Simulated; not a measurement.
**SrGaSnH: the gap from level to level**

A database entry relaxed whole under r2SCAN at zero pressure (P3m1, No. 156):

```
CELL_PARAMETERS angstrom
4.44957 0.00000 0.00000
-2.22478 3.85344 0.00000
0.00000 0.00000 5.15620
ATOMIC_POSITIONS crystal
Sr 0.00000 0.00000 0.00241
Ga 0.66667 0.33333 0.59950
Sn 0.33333 0.66667 0.45551
H 0.66667 0.33333 0.93188
```

Its volume is 22.10 Å³ an atom, -2.1 % against the entry's 22.59, a cell as deposited in COD (2008).

Single points on this cell with plane-wave PAW DFT (r2SCAN 500 eV, hybrids 420 eV; fermi-dirac occupations of width 0.020 eV; no moments): r2SCAN on a 6×6×6 Γ-centred mesh; r2SCAN with spin-orbit coupling on a 6×6×6 Γ-centred mesh; HSE06 on a 6×6×4 Γ-centred mesh; PBE0 on a 6×6×4 Γ-centred mesh.

**Question.** What does each level give for gap and charges?

**Answer.** The runs give:

```csv
level,"gap (eV), or kind",pressure (GPa),Bader charge of Sr (e),Bader charge of Ga (e),Bader charge of Sn (e),Bader charge of H (e)
r2SCAN,0.76,0.0,+1.43,-0.03,-0.81,-0.59
r2SCAN with spin-orbit coupling,0.62,0.0,+1.43,-0.02,-0.82,-0.59
HSE06,0.90,0.2,+1.42,+0.02,-0.85,-0.60
PBE0,1.48,0.1,+1.43,+0.02,-0.85,-0.60
```

Under r2SCAN the gap is 0.76 eV, over mesh and band path. HSE06 moves it by +0.15 eV and PBE0 by +0.72 eV; PBE0 keeps its exact exchange at long range, which widens the gap over HSE06's by 0.58 eV on their common mesh. Spin-orbit coupling moves the r2SCAN gap by -0.14 eV, which the hybrid values lack.

Caveats: the relaxation kept the start's symmetry; HSE06 is read on its mesh and at the zone's corners, PBE0 on its mesh alone; hybrid pressures are good to a few tenths of a GPa; pressure is positive in compression.

Time and hardware: 5 timed runs behind this (inputs of 4 atoms) needed 29 s to 2.7 min of wall time each (median 78 s), on 2 threads of Intel Xeon Platinum 8488C (Sapphire Rapids). Launch command: `dft run input.yaml --threads 2 --pin off --max-ram 5632MiB --backend cpu --events-out ev --progress --plain --runs-dir out`. The hosts were shared, and the program was a development build.
